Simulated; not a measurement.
# What is wrong with this input? (Sc2Al)

Someone meant to compute Sc2Al with PBEsol, plane waves and PAW and wrote this input.

```yaml
crystal:
  lattice:
    - [4.8926114005, 0.0, 0.0]
    - [-2.4463057002, 4.2371257637, 0.0]
    - [0.0, 0.0, 6.16142057]
  atoms:
    - { symbol: Sc, position: [0.0, 0.0, 0.0] }
    - { symbol: Sc, position: [0.0, 0.0, 0.5] }
    - { symbol: Sc, position: [0.3333333333, 0.6666666667, 0.75] }
    - { symbol: Sc, position: [0.6666666667, 0.3333333333, 0.25] }
    - { symbol: Al, position: [0.3333333333, 0.6666666667, 0.25] }
    - { symbol: Al, position: [0.6666666667, 0.3333333333, 0.75] }
basis:
  ecutwfc: 420
kpoints:
  mp_grid: { grid: [12, 12, 6] }
hamiltonian:
  xc: pbesol
scf:
  occupations: { method: gaussian, width: 0.1 }
  max_iter: 2
  convergence: { accept_max_iter: true }
  initial_density: { chi_scale: 0, normalization: atom }
output:
  forces: true
  stress: true
  eigenvalues: true
```

Command:

```bash
dft run input.yaml --threads 1 --pin off --max-ram 2560MiB --backend cpu --events-out ev --progress --plain --runs-dir out
```

From the log (HF is the Harris–Foulkes energy, dr2 the density residual in eV):

```text
Warning: output.stress: scf.convergence.accept_max_iter lets an SCF close with its threshold on dr2 unmet. What such a close leaves in the stress no threshold then bounds, and a free energy that looks settled does not show it. To mend it, remove scf.convergence.accept_max_iter
Pseudopotential: Sc, paw, valence charge 11, recommended cutoff 420 eV (normal)
Pseudopotential: Al, paw, valence charge 3, recommended cutoff 420 eV (normal)
Crystal: 6 atoms, lattice volume = 127.730 Å³
Basis set: ecut = 420 eV, 2463 PW (Γ), exchange–correlation on 72×72×90 points (8 copies of the dense FFT grid, shifted against one another)
Bands: 31, of which v1, the nominal top of the filled ones, is band 25 counted from 1 (24 counted from 0)
Symmetry: 24 space group operations
Space group: P63/mmc (ITA 194), of the structure as read, at distance tolerance 5.0e-5 Å
k-points: 76 of 864
PAW frozen core: Sc, regenerated for the run's functional, and the local potential with it (the file was generated under x = pbe(κ = 0.804, μ = 0.2195), c = pbe(β = 0.0667))
PAW frozen core: Al, regenerated for the run's functional, and the local potential with it (the file was generated under x = pbe(κ = 0.804, μ = 0.2195), c = pbe(β = 0.0667))
Initial density: superposition of atomic densities
SCF iter   1: HF=-9497.230997 eV  Δρ=2.93e-2  dr2=1.61e0
SCF iter   2: F=-9496.608870 eV  HF=-9496.800875 eV  Δρ=1.42e-2  dr2=3.51e-1
stopped at the declared iteration budget: scf.max_iter = 2 spent with dr2 = 3.5e-1 eV against the standard gate 1.0e-7 eV (scf.convergence.accept_max_iter; the run is reported unconverged — every observable carries the unconverged density's error)
SCF 1 stopped at its iteration budget after 2 iterations (unconverged): F = -9496.608870 eV  dr2 = 3.51e-1
SCF stopped at the declared iteration budget after 2 iterations (unconverged)
Free energy (F): -9496.608870 eV
E sigma→0 (E₀):  -9496.590595 eV
Entropy (-TS):   -0.036550 eV (-6.092 meV/atom)
Fermi energy:    9.143175 eV
--- Forces (eV/Å), atoms counted from 1 ---
  atom   1  Sc    -0.00000000    -0.00000000    -0.00000000
  atom   2  Sc    -0.00000000     0.00000000    -0.00000000
  atom   3  Sc     0.00000000     0.00000000     0.00000000
  atom   4  Sc     0.00000000    -0.00000000    -0.00000000
  atom   5  Al     0.00000000    -0.00000000     0.00000000
  atom   6  Al    -0.00000000     0.00000000    -0.00000000
--- Stress (GPa, compression-positive) ---
       -1.928249       0.000000      -0.000000
        0.000000      -1.928249       0.000000
       -0.000000       0.000000      -1.514037
  P = ⅓ Tr σ = -1.7902 GPa (-17.902 kbar)
```

Question: Name the fault and the cure.

Answer: The fault is an unconverged density accepted at the iteration limit. The numbers come from a density that isn't self-consistent. The cure is a higher limit and no acceptance.

Fix (which also takes the starting density of the reference run):

```diff
 scf:
-  max_iter: 2
-  convergence: { accept_max_iter: true }
-  initial_density: { chi_scale: 0, normalization: atom }
```

With the mended input the run converges and gives no gap, a pressure of -2.06 GPa.

The mended run took 19 s on 1 thread of Intel(R) Xeon(R) Platinum 8259CL CPU @ 2.50GHz (Skylake/Cascade Lake) (shared host), peak memory 0.54 GiB.